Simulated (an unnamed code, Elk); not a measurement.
LiPb: Kohn–Sham core eigenvalues

```yaml
crystal:
  lattice:
    - [2.49350, 1.43962, 2.06267]
    - [-2.49350, 1.43962, 2.06267]
    - [0.00000, -2.87925, 2.06267]
  atoms:
    - { symbol: Li, position: [0.50000, 0.50000, 0.50000] }
    - { symbol: Pb, position: [0.00000, 0.00000, 0.00000] }
```

Atoms are numbered in the order listed.

The cell is COD entry 1523130, as deposited and not checked against the literature; nothing was relaxed.

Computed with Elk 11.2.3 with local patches, DFT, PBE, all-electron APW+lo, Dirac cores, scalar-relativistic bands.

Sampling and basis: a Γ-centred 9×9×9 k mesh, Fermi–Dirac smearing of 0.0544 eV, R·Kmax = 8 on the mean sphere radius, lmax = 10, no spin polarisation; the unnamed code's LAPW agrees with Elk's plain run of this crystal in finding no gap (where the two part, Elk's levels and gaps are left out).

Levels are Kohn–Sham eigenvalues in eV below the Fermi level. Cores are solved by the Dirac equation on point nuclei, without Breit or QED terms; the bands are scalar-relativistic. These are initial-state values: measured binding energies are usually larger (except deep s levels of the heaviest atoms), while splittings and shifts carry over better.

Task: List the core levels of Pb2.

Result: 1s 87977.5, 2s 15718.2, 2p1/2 15092.2, 2p3/2 12902.2, 3s 3769.4, 3p1/2 3487.4, 3p3/2 2998.7, 3d3/2 2536.3, 3d5/2 2432.3, 4s 849.97, 4p1/2 728.00, 4p3/2 608.39, 4d3/2 410.01, 4d5/2 387.69, 4f5/2 130.91, 4f7/2 125.88, 5s 139.36, 5p1/2 97.78, 5p3/2 75.44.

Task: What are the spin–orbit splittings of the core shells of Pb2?

Result: 2p 2190.0 eV, 3p 488.7 eV, 3d 104.0 eV, 4p 119.6 eV, 4d 22.3 eV, 4f 5.0 eV, 5p 22.3 eV.

Shifts from these values (positive: deeper below the Fermi level) under changes of the run:

| change | Pb2 1s (eV) | Pb2 5p3/2 (eV) |
| --- | --- | --- |
| volume scaled by 0.96 | +0.02 | +0.03 |
| functional PBEsol | -30.17 | ? |
| volume scaled by 1.02 | -0.01 | -0.01 |
| volume scaled by 0.98 | +0.01 | +0.01 |
| volume scaled by 1.04 | -0.01 | -0.02 |
| functional LDA | -69.18 | ? |

Task: What belongs in the row "functional LDA", column "Pb2 5p3/2 (eV)"?

Result: -0.15.

Task: What belongs in the row "functional PBEsol", column "Pb2 5p3/2 (eV)"?

Result: -0.09.

Wall-clock times with 2 atoms in the input: unnamed code, 17 s, on one thread of various Arm Neoverse and Intel Xeon processors (where recorded). Some hosts were shared, so the times are rough. The unnamed code was a development build.
